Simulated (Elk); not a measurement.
## GaP: equation of state with LDA

**The experiment to reproduce.**

“Phosphorous dimerization in GaP at high pressure”, 2017, arxiv:1709.06667 reports, for a bulk crystal of GaP: bulk modulus 87.5 ± 0.6 GPa.

GaP:

```
Ga P
1.0
     0.00000    2.72525    2.72525
     2.72525    0.00000    2.72525
     2.72525    2.72525    0.00000
Ga P
1 1
Direct
  0.00000 0.00000 0.00000
  0.75000 0.75000 0.75000
```

```
Program             : Elk 11.2.3 (patched build)
Task                : equation of state
Functional          : LDA
Potentials or basis : APW+lo converged
rgkmax              : 10
k mesh              : 8 × 8 × 8
Occupations         : fermi-dirac, width 0.05 eV
Spin                : no spin polarisation
```

```
Equilibrium volume                      : 19.60 Å³/atom
Bulk modulus                            : 90 GPa
Pressure derivative of the bulk modulus : 4.5
```

Energy against volume, from the lowest point:
```tsv
volume (Å³/atom)	energy (meV/atom)
19.026	4.56
19.431	0.00
19.836	0.37
20.240	5.14
20.645	13.83
21.050	26.04
21.455	41.37
```

All runs of the series together: 8.7 min on 4 threads of Arm Neoverse V2 (shared host).

Measured bulk modulus of GaP: 87.5 GPa (“Phosphorous dimerization in GaP at high pressure”, 2017, arxiv:1709.06667). This calculation gives 90 GPa (+2.9 %). The fit is for a static lattice scaled at fixed shape and fixed fractional positions.

LDA usually gives volumes a few per cent too small.
